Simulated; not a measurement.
# Zone-centre phonons of CaH2O2: input and output

All numbers below come from an electronic-structure code, DFT PBEsol, scalar-relativistic, plane waves, PAW.

Launched with:
```bash
dft run input.yaml --threads 2 --pin off --max-ram 7168MiB --backend cpu --events-out ev --progress --plain --runs-dir out
```

Input (bare energies are in eV):
```yaml
crystal:
  lattice:
    - [3.5608826032, 0.0, 0.0]
    - [-1.7804413016, 3.0838147943, 0.0]
    - [0.0, 0.0, 4.7675488473]
  atoms:
    - { symbol: Ca, position: [0.0, 0.0, 0.0] }
    - { symbol: H, position: [0.3333333333, 0.6666666667, 0.5565951186] }
    - { symbol: H, position: [0.6666666667, 0.3333333333, 0.4434048814] }
    - { symbol: O, position: [0.3333333333, 0.6666666667, 0.7611528114] }
    - { symbol: O, position: [0.6666666667, 0.3333333333, 0.2388471886] }
basis:
  ecutwfc: 420
kpoints:
  mp_grid: { grid: [6, 6, 6] }
hamiltonian:
  xc: pbesol
scf:
  occupations: { method: fixed }
output:
  eigenvalues: true
phonons:
  method: dfpt
  dielectric: true
  rigid_motions: translations
  eigenvectors: true
```

Results section of the output:
```
--- Phonons (Γ-DFPT): 6 representative perturbations + reference, on 68 of 216 k-points (Σ response iterations 23) ---
  k mesh reduced under 2 symmetry operations, with k and −k counted as one. Each operation leaves every solved perturbation unchanged. A smaller set is not considered because the run solves the response ...
  ASR residual: 2.228e-4 → 0.000e0 eV/Å²; symmetrization residual: 5.288e-7 eV/Å²
  ASR residual per site (eV/Å²): 2.23e-4 3.11e-5 3.11e-5 9.44e-5 9.44e-5
  Γ frequencies (cm⁻¹): 0.00 0.00 0.00 248.05 248.05 267.51 267.51 325.37 325.37 344.27 366.35 708.28 708.28 3628.36 3658.31
  ε∞ (high-frequency dielectric tensor):
        2.868744     0.000000     0.000000
        0.000000     2.868744     0.000000
        0.000000     0.000000     2.642080
  ε⁰ (static dielectric tensor: ions relaxed, cell fixed):
       13.269322    -0.000000     0.000000
       -0.000000    13.269322     0.000000
        0.000000     0.000000     4.533884
  ε⁰ − ε∞ (ionic part):
       10.400578    -0.000000     0.000000
       -0.000000    10.400578     0.000000
        0.000000     0.000000     1.891803
  softest optical mode at Γ: 248.05 cm⁻¹; the repairs (sum rule, projections) moved no ω² at Γ by more than (3.24 cm⁻¹)²
  Born effective charges Z* (e; rows j = field, columns β = displacement):
    site 0:
         2.41345    0.00000    0.00000
         0.00000    2.41345    0.00000
        -0.00000    0.00000    2.06128
    site 1:
         0.41589    0.00000   -0.00000
         0.00000    0.41589    0.00000
        -0.00000   -0.00000    0.33924
    site 2:
         0.41589    0.00000   -0.00000
         0.00000    0.41589    0.00000
        -0.00000   -0.00000    0.33924
    site 3:
        -1.62261   -0.00000    0.00000
         0.00000   -1.62261   -0.00000
         0.00000   -0.00000   -1.36988
    site 4:
        -1.62261    0.00000    0.00000
        -0.00000   -1.62261   -0.00000
        -0.00000   -0.00000   -1.36988
  Z* charge neutrality: 4.322e-4 e pre-enforcement
  solved inside a basis spanned on kpoints, on 6×6×6 k-points, its susceptibility summed on 10×10×6: ε∞ is read to err by 6.3e-3, Z* by 1.1e-2 e (field_mesh: kpoints solves on kpoints); Z* is corrected for ...
  optical modes at Γ without the LO–TO term, one row a degenerate level:
      ω (cm⁻¹) modes IR ((D/Å)²/amu)
        248.05      2             0.0000
        267.51      2            34.0549
        325.37      2             3.6722
        344.27      1             5.4355
        366.35      1             0.0000
        708.28      2             0.0000
       3628.36      1             0.0000
       3658.31      1             7.6905
  optical modes at Γ + LO–TO along q̂ = [1.0000, 0.0000, 0.0000]:
      ω (cm⁻¹) modes IR ((D/Å)²/amu)
        248.05      2             0.0000
        267.51      1            17.0275
        319.53      1             0.0336
        325.37      1             1.8361
        344.27      1             5.4355
        366.35      1             0.0000
        585.85      1            18.8299
        708.28      2             0.0000
       3628.36      1             0.0000
       3658.31      1             7.6905
  optical modes at Γ + LO–TO along q̂ = [0.0000, 1.0000, 0.0000]:
      ω (cm⁻¹) modes IR ((D/Å)²/amu)
        248.05      2             0.0000
        267.51      1            17.0275
        319.53      1             0.0336
        325.37      1             1.8361
        344.27      1             5.4355
        366.35      1             0.0000
        585.85      1            18.8299
        708.28      2             0.0000
       3628.36      1             0.0000
       3658.31      1             7.6905
  optical modes at Γ + LO–TO along q̂ = [0.0000, 0.0000, 1.0000]:
      ω (cm⁻¹) modes IR ((D/Å)²/amu)
        248.05      2             0.0000
        267.51      2            34.0549
        325.37      2             3.6722
        366.35      1             0.0000
        448.98      1             5.3387
        708.28      2             0.0000
       3628.36      1             0.0000
       3674.58      1             7.7873
```

Time: 49 s on 2 threads of Intel(R) Xeon(R) Platinum 8259CL CPU @ 2.50GHz (Skylake/Cascade Lake) (shared host), peak memory 0.64 GiB.